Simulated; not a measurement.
## KMg3AlSi3O10F2 — Mg-25 NMR of the central transition

Cell: a Materials Project structure (computed, not necessarily an observed phase), taken as it stands.

```yaml
crystal:
  lattice:
    - [5.29451, 0.00000, 0.00000]
    - [2.64425, 4.58773, 0.00000]
    - [0.84892, 1.55219, 10.00175]
  atoms:
    - { symbol: K, position: [0.00126, 0.50604, 0.98001] }
    - { symbol: Mg, position: [0.66030, 0.66698, 0.50603] }
    - { symbol: Mg, position: [0.33644, 0.32707, 0.50527] }
    - { symbol: Mg, position: [0.00086, 0.00229, 0.50504] }
    - { symbol: Al, position: [0.33362, 0.90835, 0.77506] }
    - { symbol: Si, position: [0.66726, 0.24000, 0.77909] }
    - { symbol: Si, position: [0.66824, 0.09012, 0.22776] }
    - { symbol: Si, position: [0.33417, 0.75503, 0.22792] }
    - { symbol: O, position: [0.98817, 0.99131, 0.83441] }
    - { symbol: O, position: [0.00075, 0.94916, 0.16889] }
    - { symbol: O, position: [0.33282, 0.96719, 0.60036] }
    - { symbol: O, position: [0.66631, 0.29552, 0.61266] }
    - { symbol: O, position: [0.66984, 0.03912, 0.38852] }
    - { symbol: O, position: [0.33369, 0.69883, 0.38863] }
    - { symbol: O, position: [0.43728, 0.13120, 0.83452] }
    - { symbol: O, position: [0.57753, 0.54226, 0.83389] }
    - { symbol: O, position: [0.50673, 0.93585, 0.17065] }
    - { symbol: O, position: [0.49396, 0.44286, 0.16828] }
    - { symbol: F, position: [0.00038, 0.63596, 0.59419] }
    - { symbol: F, position: [0.99040, 0.37487, 0.39882] }
```

Sites (sets of like atoms) are named by element and the number of their first atom in this list.

Level of theory: DFT, PBE, plane waves and PAW, scalar-relativistic, 420 eV cutoff, Γ-centred 5×5×3 k-points, Fermi–Dirac smearing 0.02 eV.

Mg-25 has I = 5/2 and Q = 199.4 mb (Pyykkö 2018); at 28.2 T its Larmor frequency is ν₀ = 73.6 MHz. Only the quadrupole interaction is simulated: positions count from each site's isotropic chemical shift, and shift anisotropy, dipolar and J coupling are left out.

Task: Give C_Q, η, the quadrupolar product P_Q = |C_Q|(1 + η²/3)^½, the second-order isotropic shift and the breadth of the pattern (static powder) for each Mg site.

Result: 

```csv
site,first shell,C_Q (MHz),η,P_Q (MHz),δ_QIS (ppm),breadth (kHz)
Mg2,"4 O at 1.99–2.14 Å, 2 F at 2.00–2.05 Å",-5.18,0.88,5.81,-37.5,20.6
Mg3,"4 O at 1.99–2.11 Å, 2 F at 2.00–2.09 Å",-6.03,0.76,6.58,-48.0,26.1
Mg4,"4 O at 1.99–2.14 Å, 2 F at 1.99–2.05 Å",-6.12,0.95,6.99,-54.1,29.8
```

δ_QIS = −(ν_Q²/30ν₀²)[I(I+1) − 3/4](1 + η²/3) × 10⁶ ppm with ν_Q = 3|C_Q|/[2I(2I−1)]; it falls as 1/B₀² in ppm, and the breadth as 1/B₀ in kHz.

At this cell the principal stresses reach 5 GPa in size with PBE, which can matter for small gradients. The largest force is 0.4 eV/Å, so the atoms aren't at the calculated equilibrium and relaxing them would move these values.

Hardware: 1 thread of Intel Xeon 6975P-C (Granite Rapids) (x86_64; 4 cores open to the job, memory cap 2.5 GiB, no GPU), a shared host with a load of 0.6 a core. Wall time 54 s, CPU time 54 s, peak memory 0.9 GiB.
